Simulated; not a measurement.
## Two runs on VRu

The geometry is COD entry 1527761, unchecked; take it as a test cell. The listed cell was then made from it by scaling, straining or moving an atom.

First run: DFT, PBE, PAW with the program's default frozen-core files, scalar-relativistic.

Command: `dft run input.yaml --threads 1 --pin off --max-ram 3072MiB --backend cpu --events-out ev --progress --plain --runs-dir out` The run took about 27 s on 1 thread of a shared machine.

```yaml
crystal:
  lattice:
    - [2.9289624651, 0.0, 0.0]
    - [0.0, 2.9289624651, 0.0]
    - [0.0, 0.0, 2.9289624651]
  atoms:
    - { symbol: V, position: [0.5, 0.5, 0.5], spin: 1.5 }
    - { symbol: Ru, position: [0.0, 0.0, 0.0] }
magnetization:
  spin_polarized: true
kpoints:
  mp_grid: { grid: [11, 11, 11] }
scf:
  occupations: { method: fermi_dirac, width: 0.05 }
hamiltonian:
  xc: pbe
  pseudopotentials: { kind: paw }
output:
  forces: true
  stress: true
  efg: { contact_densities: true }
relax:
  f_tol: 0.005
  max_steps: 80
  cell: {}
```

Result: converged; relaxed volume 13.596 Å³/atom; moment -0.50 μB; 57 SCF iterations in all.

The input is then changed:

```diff
@@ -24,3 +24,6 @@
   max_steps: 80
   cell: {}
+basis:
+  ecutwfc: "51.4 Ry"
+  xc_grid: 3
```

What does the second run give?

It converged; energy at zero smearing -2.9 meV/atom from the first run; relaxed volume 13.592 Å³/atom; moment -0.50 μB; 56 SCF iterations in all.
